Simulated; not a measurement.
# RuS2: a single-point run

The task is a single point on RuS2 that gives the gradients at the nuclei.

Computed with an electronic-structure code (DFT, PBE, plane-wave PAW, default files, scalar-relativistic, unless a step's input says otherwise).

## Step 1: The system as given

Symmetry: Pa-3, No. 205, cubic system. The conventional cell has a = 5.631 Å, b = 5.631 Å, c = 5.631 Å, α = 90.00°, β = 90.00°, γ = 90.00°. Around Ru (site symmetry -3) lie 6 S at 2.36 Å. S (site symmetry 3) has 1 S at 2.18 Å and 3 Ru at 2.36 Å as nearest neighbours.

As a file:

```
Ru S
1.0
     5.63061    0.00000    0.00000
     0.00000    5.63061    0.00000
     0.00000    0.00000    5.63061
Ru S
4 8
Cartesian
  0.0000 2.8153 2.8153
  2.8153 2.8153 0.0000
  2.8153 0.0000 2.8153
  0.0000 0.0000 0.0000
  2.1858 0.6295 5.0011
  0.6295 5.0011 2.1858
  5.0011 2.1858 0.6295
  3.4448 3.4448 3.4448
  2.1858 2.1858 2.1858
  0.6295 3.4448 5.0011
  5.0011 0.6295 3.4448
  3.4448 5.0011 0.6295
```

## Step 2: Input and run

File input.yaml:

```yaml
crystal:
  lattice:
    - [5.63060972, 0.0, 0.0]
    - [0.0, 5.63060972, 0.0]
    - [0.0, 0.0, 5.63060972]
  atoms:
    - { symbol: Ru, position: [0.0, 0.5, 0.5], spin: 2.0 }
    - { symbol: Ru, position: [0.5, 0.5, 0.0], spin: 2.0 }
    - { symbol: Ru, position: [0.5, 0.0, 0.5], spin: 2.0 }
    - { symbol: Ru, position: [0.0, 0.0, 0.0], spin: 2.0 }
    - { symbol: S, position: [0.38820417, 0.11179583, 0.88820417] }
    - { symbol: S, position: [0.11179583, 0.88820417, 0.38820417] }
    - { symbol: S, position: [0.88820417, 0.38820417, 0.11179583] }
    - { symbol: S, position: [0.61179583, 0.61179583, 0.61179583] }
    - { symbol: S, position: [0.38820417, 0.38820417, 0.38820417] }
    - { symbol: S, position: [0.11179583, 0.61179583, 0.88820417] }
    - { symbol: S, position: [0.88820417, 0.11179583, 0.61179583] }
    - { symbol: S, position: [0.61179583, 0.88820417, 0.11179583] }
magnetization:
  spin_polarized: true
  initial_magnetization: 15
kpoints:
  mp_grid: { grid: [5, 5, 5] }
scf:
  occupations: { method: fermi_dirac, width: 0.02 }
  max_iter: 50
hamiltonian:
  xc: pbe
  pseudopotentials: { kind: paw }
output:
  forces: true
  stress: true
  populations: true
  efg:
    quadrupole_moments_barn: { Ru: 0.079, S: -0.0694 }
    contact_densities: true
```

Command:

```console
> dft run input.yaml --threads 1 --pin off --max-ram 3072MiB --backend cpu --events-out ev --progress --plain --runs-dir out
```

Output, cut to the lines that bear on the results:

```text
Warning: RAYON_NUM_THREADS=1 ignored (pool sized by the plan → 1); use --threads N
Ru: output.efg is read without spin–orbit coupling, which moves field gradients at and beside such atoms by some per cent and up to a factor of two; PAW files take it under magnetization.noncollinear and magnetization.spin_orbit
[...]
Pseudopotentials: kind: paw
Pseudopotential: Ru, paw, valence charge 16, recommended cutoff 420 eV (normal), Ru.paw
Pseudopotential: S, paw, valence charge 6, recommended cutoff 420 eV (normal), S.paw
Functional definition: PBE
[...]
Crystal: 12 atoms, lattice volume = 178.512 Å³
Basis set: ecut = 420 eV, 3431 PW (Γ), exchange–correlation on 80×80×80 points (8 copies of the dense FFT grid, shifted against one another)
Bands: 77, of which v1, the nominal top of the filled ones, is band 56 counted from 1 (55 counted from 0)
Symmetry: 24 space group operations
Space group: Pa-3 (ITA 205), of the structure as read, at distance tolerance 5.6e-5 Å
Magnetic group: BNS 205.33 (UNI 1535), of the structure as read, at distance tolerance 5.6e-5 Å
k-points: 11 of 125
[...]
Starting moments: Σ|m| = 15 μB on 12 of 12 sites
[...]
SCF iter   1: F=—  HF=-30738.136800 eV  |F-HF|=—  |Δ(HF+E_count)|=         —  Δρ=8.69e-2 (↑8.69e-2 ↓6.25e-2)  dr2=5.67e0  dr2_m=7.02e0  M=0.002 μB ∫|m|=0.286 μB  β_m=0.30  ethr=3.10e-3  ⟨swp⟩=6.2  Hψ=6584  notcnv=0  defer=6
[...]
spin=Collinear: Resta preconditioning applied to the charge; magnetization (m = ρ↑ − ρ↓) channel mixes plain (no charge-response kernel on spin).
[...]
WARN: the starting moments were not kept: the SCF closed with an absolute magnetisation of 2.5e-6 μB, where they sum to 15 μB in size (12 sites). That is at most 0.1 of that sum. Measured as dr2_m measures the in/out step, that magnetisation stands 1.8e-13 eV from none, at or under the [...]
            electrostatic potential = -1638.458422 V   contact ρ = 19769.757376 e/Å³   contact ρ_s (e/Å³): all electrons -0.000001, valence -0.000001
[...]
            electrostatic potential = -1638.458422 V   contact ρ = 19769.757376 e/Å³   contact ρ_s (e/Å³): all electrons -0.000001, valence -0.000001
[...]
            electrostatic potential = -1638.458422 V   contact ρ = 19769.757376 e/Å³   contact ρ_s (e/Å³): all electrons -0.000001, valence -0.000001
[...]
            electrostatic potential = -1638.458422 V   contact ρ = 19769.757376 e/Å³   contact ρ_s (e/Å³): all electrons -0.000001, valence -0.000001
[...]
            electrostatic potential = -1638.458422 V   contact ρ = 19769.757376 e/Å³   contact ρ_s (e/Å³): all electrons -0.000001, valence -0.000001
[...]
            electrostatic potential = -1638.458422 V   contact ρ = 19769.757376 e/Å³   contact ρ_s (e/Å³): all electrons -0.000001, valence -0.000001
[...]
            electrostatic potential = -1638.458422 V   contact ρ = 19769.757376 e/Å³   contact ρ_s (e/Å³): all electrons -0.000001, valence -0.000001
[...]
            electrostatic potential = -1638.458422 V   contact ρ = 19769.757376 e/Å³   contact ρ_s (e/Å³): all electrons -0.000001, valence -0.000001
--- Band table (eV; the first three rows and the last of 22) ---
[...]
--- Löwdin populations: 12 sites ---
  site symbol       q [e]    m [muB]
     0     Ru     15.9106     0.0000
     1     Ru     15.9106     0.0000
     2     Ru     15.9106     0.0000
     3     Ru     15.9106     0.0000
     4      S      5.9104    -0.0000
     5      S      5.9104    -0.0000
     6      S      5.9104    -0.0000
     7      S      5.9104    -0.0000
     8      S      5.9104    -0.0000
     9      S      5.9104    -0.0000
    10      S      5.9104    -0.0000
    11      S      5.9104    -0.0000
  spilling = 0.009597 (of n_electrons = 112.000000)
```

It took 15 s on 1 thread of Intel Xeon 6975P-C (Granite Rapids), shared host; peak memory 0.67 GiB.

## Step 3: Checking the result

The program finished normally, with warnings (gradients without spin orbit, seeded moment not kept). Its log warns: «the starting moments were not kept: the SCF closed with an absolute magnetisation of 2.5e-6 μB, where they sum to 15 μB in size (12 sites) ...»

In the input, magnetization.initial_magnetization is 15. The risk: unrealistic starting moment. The run ends with a total moment of 0.00 μB. The run converged, but that does not make its result sound.

To check: delete magnetization.initial_magnetization (the default then holds).

## Step 4: Second run, to compare

Besides the cure, the input differs in scf.max_iter.

Edit input.yaml of step 2 so:

```diff
@@ -20,3 +20,2 @@
   spin_polarized: true
-  initial_magnetization: 15
 kpoints:
@@ -25,3 +24,2 @@
   occupations: { method: fermi_dirac, width: 0.02 }
-  max_iter: 50
 hamiltonian:
```

Command:

```console
> dft run input.yaml --threads 1 --pin off --max-ram 3072MiB --backend cpu --events-out ev --progress --plain --runs-dir out
```

The main lines of its log:

```text
[...]
Basis set: ecut = 420 eV, 3431 PW (Γ), exchange–correlation on 80×80×80 points (8 copies of the dense FFT grid, shifted against one another)
[...]
Magnetic group: BNS 205.33 (UNI 1535), of the structure as read, at distance tolerance 5.6e-5 Å
k-points: 11 of 125
[...]
SCF iter   1: F=—  HF=-30742.208342 eV  |F-HF|=—  |Δ(HF+E_count)|=         —  Δρ=8.48e-2 (↑8.48e-2 ↓4.70e-2)  dr2=8.73e0  dr2_m=4.70e0  M=0.005 μB ∫|m|=0.991 μB  β_m=0.30  ethr=3.10e-3  ⟨swp⟩=7.0  Hψ=6137  notcnv=0  defer=1
[...]
preconditioner: auto → Resta (q_TF=auto, 2.524 Å⁻¹)  ε∞=8.0  [insulator: Δε(μ)=0.087 eV  Ē_g=9.384 eV  σ=0.020 eV  W_gap=0.67  n_scr=56 (ndim 8)  ℏωp=24.9 eV  f_vac=0.000  D(μ)=0.21/eV (n_scr^D=0)  ε∞_Penn≈8.0]
[...]
SCF iter   2: F=—  HF=-30739.031243 eV  |F-HF|=—  |Δ(HF+E_count)|=    3.18e0  Δρ=5.46e-2 (↑5.46e-2 ↓3.88e-2)  dr2=2.39e0  dr2_m=2.43e0  M=0.000 μB ∫|m|=0.736 μB  β_m=0.54  ethr=3.10e-3  ⟨swp⟩=2.1  Hψ=2325  notcnv=0  defer=186
[...]
SCF iter   9: F=—  HF=-30737.985769 eV  |F-HF|=—  |Δ(HF+E_count)|=   1.00e-7  Δρ=6.12e-7 (↑5.53e-7 ↓6.12e-7)  dr2=1.88e-9  dr2_m=7.78e-11  M=0.000 μB ∫|m|=0.000 μB  β_m=1.00  ethr=2.58e-10  ⟨swp⟩=2.1  Hψ=2298  notcnv=0  defer=188
SCF iter  10: F=-30737.985769 eV  HF=-30737.985769 eV  |F-HF|=1.24e-9  |Δ(HF+E_count)|=   1.76e-9  Δρ=3.52e-7 (↑3.29e-7 ↓3.52e-7)  dr2=1.46e-9  dr2_m=1.41e-12  M=0.000 μB ∫|m|=0.000 μB  ethr=1.68e-12  ⟨swp⟩=7.7  Hψ=6303  notcnv=0
[...]
SCF converged after 10 iterations
Magnetization: 0.0000 μB (56.0000 up, 56.0000 down)
[...]
Free energy (F): -30737.985769 eV
[...]
E sigma→0 (E₀):  -30737.985769 eV
Fermi energy:    13.598176 eV
[...]
  P = ⅓ Tr σ = 1.7266 GPa (17.266 kbar)
[...]
```

Run time: 15 s. Hardware: 1 thread of Intel Xeon 6975P-C (Granite Rapids), shared host; peak memory 0.65 GiB.

Site by site (atoms counted from 1):

| site | atoms | first shell | V_zz (10²¹ V/m²) | η | C_Q (MHz) |
| --- | --- | --- | --- | --- | --- |
| Ru | 1, 2, 3, 4 | 6 S at 2.36 Å | -4.71 | 0.00 | -8.99 (⁹⁹Ru) |
| S | 5, 6, 7, 8, … | 1 S at 2.18 Å, 3 Ru at 2.36 Å | 14.59 | 0.00 | -24.5 (³³S) |

Conventions: |V_zz| ≥ |V_yy| ≥ |V_xx|, η = (V_xx − V_yy)/V_zz, C_Q = eQV_zz/h. Q values from Pyykkö, Mol. Phys. 116, 1328 (2018).

```
       run     ending  energy change  pressure (GPa)  gap (eV)  force (eV/Å)  cycles  time
 first try  converged   0.0 meV/atom             1.7      0.74          0.24      10  15 s
second try  converged              0             1.7      0.74          0.24      10  15 s
```

## Step 5: What came out

| quantity | value |
| --- | --- |
| first try | converged, 10 SCF cycles |
| setting under test | initial_magnetization 15 |
| second try | converged, 10 SCF cycles |
| energy (zero set by the potentials) | -30737.9858 eV |
| pressure | 1.73 GPa |
| gap on the mesh | 0.74 eV |
| largest force | 0.235 eV/Å |
| largest V_zz in size | 14.59 × 10²¹ V/m² at S |

Both runs end at the same energy: the doubtful setting did not spoil the result here. The largest force in the second run is 0.235 eV/Å, so the atoms are not at their relaxed places.

The gaps are Kohn-Sham values of a semilocal functional, not quasiparticle or optical gaps. Such gaps usually fall short of the measured ones.
